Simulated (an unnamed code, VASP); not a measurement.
## One calculation of HgSe, two programs

INCAR

```
SYSTEM = HgSe
PREC = Accurate ; ENCUT = 520
EDIFF = 1E-7 ; ISMEAR = -1
SIGMA = 0.05 ; LREAL = .False.
LASPH = .True. ; NELM = 80
ALGO = Normal ; ISIF = 2
LWAVE = .False. ; LCHARG = .False.
GGA = PE ; NBANDS = 16
```

File KPOINTS:

```
Automatic mesh
0
Gamma
  8 8 8
  0 0 0
```

The input POSCAR:

```
HgSe
1.0
    0.0000000000      2.9046120000      2.9046120000
    2.9046120000      0.0000000000      2.9046120000
    2.9046120000      2.9046120000      0.0000000000
Hg Se
1 1
Direct
    0.0000000000      0.0000000000      0.0000000000
    0.5000000000      0.5000000000      0.5000000000
```

File input.yaml:

```yaml
crystal:
  lattice:
    - [0.0, 2.904612, 2.904612]
    - [2.904612, 0.0, 2.904612]
    - [2.904612, 2.904612, 0.0]
  atoms:
    - { symbol: Hg, position: [0.0, 0.0, 0.0] }
    - { symbol: Se, position: [0.5, 0.5, 0.5] }
hamiltonian:
  xc: pbe
  pseudopotentials: { kind: paw }
kpoints:
  mp_grid: { grid: [8, 8, 8] }
scf:
  occupations: { method: fermi_dirac, width: 0.05 }
output:
  forces: true
  stress: true
  eigenvalues: true
```

Measurements of this composition are mostly on another form, of space group No. 216.

Alike in both runs: task single point; functional PBE; k mesh 8 × 8 × 8; occupations fermi-dirac, width 0.05 eV; no spin polarisation.

|  | VASP | unnamed code |
| --- | --- | --- |
| version | VASP 6.6.1 | unnamed code |
| potentials or method | VASP PAW PBE potentials, release 64 (Hg, Se) | unnamed-code PAW |
| plane-wave cutoff (eV) | 520 | 420 |
| valence electrons in the cell | 18 | 36 |

VASP gave:

| Item | Value |
| --- | --- |
| gap on the k mesh at the Fermi level (eV) | none |
| pressure (GPa) | -0.1 |

What did the unnamed code give for the same quantities?

gap on the k mesh at the Fermi level (eV): none; pressure (GPa): -0.4.

A gap of «none» marks a metal or a gap that the smearing closes. The functional is the same, so the differences come from potentials, cutoffs and numerics. The two sets of potentials don't hold the same shells in valence.

The runs have no spin-orbit coupling, so splittings on Hg are missing.

Time and hardware:

- unnamed code: 0.99 s of wall time on 2 threads of an Intel Xeon Platinum 8488C (Sapphire Rapids), started by `dft run input.yaml --threads 2 --pin off --max-ram 5120MiB --backend cpu --events-out ev --progress --plain --runs-dir out`.

Each run was timed once on a host shared with other jobs, which can slow it. A run may also have computed things that aren't shown. The unnamed code was a development build. These times show the scale of the cost.
